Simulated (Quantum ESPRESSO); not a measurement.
The system is CSO.

```
S O C
1.0
     2.60072   -3.62786    0.00000
     2.60072    3.62786    0.00000
    -0.93099    0.00000    4.14162
S O C
1 1 1
Cartesian
  0.6916 0.0000 4.1354
  3.6703 0.0000 1.8075
  2.7876 0.0000 1.0286
```

The cell comes from a database or a generator and needn't be the stable form of this composition.

Base run:

* Program: Quantum ESPRESSO 7.5
* Functional: AM05
* Potentials or basis: GBRV 1.5 PBE
* Cutoff: 612 eV
* Density cutoff: 4898 eV
* k mesh: 4 × 4 × 4, shifted
* Occupations: fermi-dirac, width 0.05 eV
* Spin: no spin polarisation

Its results: pressure 0.3 GPa; largest force 0.429 eV/Å; electronic dielectric tensor (diagonal) 2.37, 1.81, 2.26.

Q: After a change of settings the same cell gave: pressure 0.9 GPa; largest force 0.721 eV/Å; electronic dielectric tensor (diagonal) 2.38, 1.82, 2.27. Which change was it?
A. functional from AM05 to LDA; potentials or basis from GBRV 1.5 PBE to GBRV 1.5 LDA
B. functional from AM05 to PBEsol; potentials or basis from GBRV 1.5 PBE to GBRV 1.5 PBEsol
C. functional from AM05 to WC
D. functional from AM05 to BLYP

A: D.

BLYP binds less tightly than AM05, so the same cell stands under more pressure.

Caveats: the potentials were made for another functional, which shifts forces and pressure.

Cost: 5 timed runs behind this (inputs of 3 atoms) took 1.7 to 2 min of wall time each (median 2 min), on one thread of Intel Xeon 6975P-C (Granite Rapids). The hosts were shared with other jobs, which can slow a run.
